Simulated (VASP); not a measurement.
CaHI:

```
CELL_PARAMETERS angstrom
4.07100 0.00000 0.00000
0.00000 4.07100 0.00000
0.00000 0.00000 8.94100
ATOMIC_POSITIONS crystal
I 0.50000 0.00000 0.32500
I 0.00000 0.50000 0.67500
Ca 0.50000 0.00000 0.84000
Ca 0.00000 0.50000 0.16000
H 0.50000 0.50000 0.00000
H 0.00000 0.00000 0.00000
```

* Program: VASP 6.6.1
* Task: single point
* Functional: PBE
* Potentials or basis: VASP PAW PBE potentials, release 64 (I, Ca_sv, H)
* Cutoff: 520 eV
* k mesh: 7 × 7 × 3
* Occupations: fermi-dirac, width 0.05 eV
* Spin: no spin polarisation

On this cell: pressure -1.0 GPa; largest force 0.914 eV/Å; band gap on the k mesh 3.36 eV, indirect (least direct gap 3.39 eV).

The same run follows on a disturbed copy (atoms moved at random, drawn with an rms of 0.05 Å):

```xyz
6
Lattice="4.0710 0.0000 0.0000 0.0000 4.0710 0.0000 0.0000 0.0000 8.9410" Properties=species:S:1:pos:R:3 pbc="T T T"
I     2.0323   -0.0416    2.9599
I     0.0075    2.0647    6.0414
Ca    2.0711   -0.0204    7.5087
Ca   -0.0216    2.0582    1.4517
H     2.0200    2.0551   -0.0232
H     0.0202   -0.0519    0.0002
```

Q: What does the disturbed cell give?

A: The energy moves by +5.8 meV/atom; pressure -1.1 GPa; largest force 0.939 eV/Å; band gap on the k mesh 3.32 eV, indirect (least direct gap 3.35 eV).

Forces on the atoms (eV/Å):
```
I   -0.020  0.112 -0.062
I    0.037 -0.106 -0.049
Ca  -0.087  0.080  0.913
Ca   0.061 -0.118 -0.929
H    0.053 -0.063  0.086
H   -0.043  0.095  0.043
```

Stress tensor (GPa, compression positive):
```
-0.89 -0.03  0.04
-0.03 -0.93  0.23
 0.04  0.23 -1.51
```

Caveats: spin-orbit coupling is left out, which moves the levels of the heavy elements; an odd mesh through Γ misses points on the zone boundary, where band edges often lie.

Time and hardware: of two timed runs behind this (PBE single point; inputs of 6 atoms), the shorter took 90 s of wall time and the longer 5 min, on one MPI rank of Intel Xeon Platinum 8259CL (Skylake/Cascade Lake). Launch command: `mpirun -np 1 vasp_std > vasp.out`. The hosts were shared with other jobs, which can slow a run.
